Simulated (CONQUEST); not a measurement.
**Cu3Sn: single point with PBE**

Cu3Sn:

```
CELL_PARAMETERS angstrom
4.32000 0.00000 0.00000
0.00000 4.74000 0.00000
0.00000 0.00000 5.49000
ATOMIC_POSITIONS crystal
Sn 0.50000 0.33300 0.50000
Sn 0.00000 0.66700 0.00000
Cu 0.50000 0.83300 0.75000
Cu 0.50000 0.83300 0.25000
Cu 0.00000 0.16700 0.25000
Cu 0.00000 0.16700 0.75000
Cu 0.00000 0.66700 0.50000
Cu 0.50000 0.33300 0.00000
```

```
Program             : CONQUEST 1.3
Task                : single point
Functional          : PBE
Potentials or basis : PseudoDojo NC PBE, DZP, grid cutoff 150 Ha
k mesh              : 6 × 6 × 5
Occupations         : fermi-dirac, width 0.05 eV
Spin                : no spin polarisation
```

```yaml
Pressure: 6.0 GPa
Largest_force: 0.591 eV/Å
Band_gap_on_the_k_mesh: none (metal or under the smearing width)
Mulliken_charges: Sn +0.92; Cu -0.32, -0.27 e
```

Forces on the atoms (eV/Å):
```
Sn   0.000 -0.319  0.000
Sn   0.000  0.319  0.000
Cu   0.000  0.387 -0.054
Cu   0.000  0.387  0.054
Cu   0.000 -0.387 -0.054
Cu   0.000 -0.387  0.054
Cu   0.000  0.591  0.000
Cu   0.000 -0.591  0.000
```

Stress tensor (GPa, compression positive):
```
6.37 0.00 0.00
0.00 5.45 0.00
0.00 0.00 6.08
```

Levels at points of the mesh, in eV from the Fermi level:
```csv
k point,band 68,band 69,band 70,band 71,band 72,band 73,band 74,band 75,band 76,band 77
"(0.00, 0.00, 0.00)",-2.05,-1.82,-1.03,0.78,1.84,2.05,2.49,2.93,3.37,3.89
"(0.00, 0.50, 0.00)",-1.85,-1.54,-0.79,0.15,0.39,1.03,2.13,3.94,4.53,5.14
"(0.50, 0.00, 0.00)",-1.86,-1.53,-1.53,-1.31,-1.31,1.44,1.44,4.69,4.69,5.00
"(0.50, 0.50, 0.00)",-2.49,-1.97,-1.97,-1.73,-1.73,1.00,1.00,1.95,1.95,8.27
```

It took 4.6 min on 1 thread of AMD EPYC 7B13 (Zen 3), with other jobs on the host, peak memory 2.3 GiB.

Caveat: Mulliken charges move with the basis; the basis of atomic orbitals isn't converged, which shifts pressures, moduli and gaps.
